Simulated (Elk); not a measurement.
Crystal: LiH.

```xyz
2
Lattice="0.0000 2.0368 2.0368 2.0368 0.0000 2.0368 2.0368 2.0368 0.0000" Properties=species:S:1:pos:R:3 pbc="T T T"
Li    0.0000    0.0000    0.0000
H     2.0368    2.0368    2.0368
```

Base run:

```yaml
Program: Elk 11.2.3 (patched build)
Functional: PBE
Potentials_or_basis: APW+lo
rgkmax: 8
k_mesh: 11 × 11 × 11
Occupations: fermi-dirac, width 0.05 eV
Spin: no spin polarisation
```

Its results: band gap on the k mesh 3.20 eV, direct.

Question: The run is repeated on the same cell with these changes: functional from PBE to PBEsol. What comes out?

Answer: Band gap on the k mesh 2.97 eV, direct.

Caveats: the mesh misses the band edges, which the band path finds closer together.

Wall-clock times with 2 atoms in the input: PBEsol band structure, 12 s; PBE band structure, 12 s. They ran on 2 threads of Arm Neoverse V2. This isn't a like-for-like benchmark. The hosts were shared with other jobs.
